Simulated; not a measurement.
**Deforming GaP**

```
Ga P
1.0
     0.00000    2.72525    2.72525
     2.72525    0.00000    2.72525
     2.72525    2.72525    0.00000
Ga P
1 1
Direct
  0.00000 0.00000 0.00000
  0.75000 0.75000 0.75000
```

Atoms are numbered in the order listed.

The cell is COD entry 9008846, as deposited and not checked against the literature; nothing was relaxed.

Method: DFT, PBE, all-electron LAPW, scalar-relativistic.

Settings: a Γ-centred 10×10×10 k mesh, Fermi–Dirac smearing of 0.05 eV, basis error target 0.5 meV/atom, no spin polarisation.

The unchanged cell is at 2.48 GPa.

Semilocal functionals give too small gaps.

x, y and z are the Cartesian axes of the cell as listed; fractional coordinates follow a strain, and an engineering shear is twice the off-diagonal strain component.

(1) With this change (equal xy, yz and zx engineering shear strains of -3 %), what becomes of the energy and stress and forces and gap?

(2) With this change (equal xy, yz and zx engineering shear strains of -1 %), what becomes of the energy and stress and forces and gap?

(3) With this change (equal xy, yz and zx engineering shear strains of +2 %), what becomes of the energy and stress and forces and gap?

(4) With this change (equal xy, yz and zx engineering shear strains of -2 %), what becomes of the energy and stress and forces and gap?

(5) With this change (equal xy, yz and zx engineering shear strains of +1 %), what becomes of the energy and stress and forces and gap?

With equal xy, yz and zx engineering shear strains of +3 %: energy change +15 meV/atom; stress change (xx, yy, zz, yz, xz, xy) 0.32, 0.32, 0.32, -2.58, -2.58, -2.58 GPa, compression positive; change of the force on Ga1 (-0.197, -0.197, -0.197) eV/Å; gap on the k mesh 1.61 → 1.49 eV.

Results:

(1) Energy change +17 meV/atom; stress change (xx, yy, zz, yz, xz, xy) 0.35, 0.35, 0.35, 2.94, 2.94, 2.94 GPa, compression positive; change of the force on Ga1 (0.283, 0.283, 0.283) eV/Å; gap on the k mesh 1.61 → 1.25 eV.

(2) Energy change +2 meV/atom; stress change (xx, yy, zz, yz, xz, xy) 0.04, 0.04, 0.04, 0.93, 0.93, 0.93 GPa, compression positive; change of the force on Ga1 (0.083, 0.083, 0.083) eV/Å; gap on the k mesh 1.61 → 1.52 eV.

(3) Energy change +7 meV/atom; stress change (xx, yy, zz, yz, xz, xy) 0.15, 0.15, 0.15, -1.75, -1.75, -1.75 GPa, compression positive; change of the force on Ga1 (-0.139, -0.139, -0.139) eV/Å; gap on the k mesh 1.61 → 1.56 eV.

(4) Energy change +7 meV/atom; stress change (xx, yy, zz, yz, xz, xy) 0.15, 0.15, 0.15, 1.91, 1.91, 1.91 GPa, compression positive; change of the force on Ga1 (0.177, 0.177, 0.177) eV/Å; gap on the k mesh 1.61 → 1.38 eV.

(5) Energy change +2 meV/atom; stress change (xx, yy, zz, yz, xz, xy) 0.04, 0.04, 0.04, -0.89, -0.89, -0.89 GPa, compression positive; change of the force on Ga1 (-0.074, -0.074, -0.074) eV/Å; gap on the k mesh 1.61 → 1.59 eV.

Run times: 7 timed runs behind this (inputs of 2 atoms) needed 25 to 34 s of wall time each (median 30 s), on one thread of Intel Xeon Platinum 8488C (Sapphire Rapids), where recorded. Launch command of the longest: `dft run input.yaml --threads 1 --pin off --max-ram 3072MiB --backend cpu --events-out ev --progress --plain --runs-dir out`. Some hosts were shared, and the program was a development build.
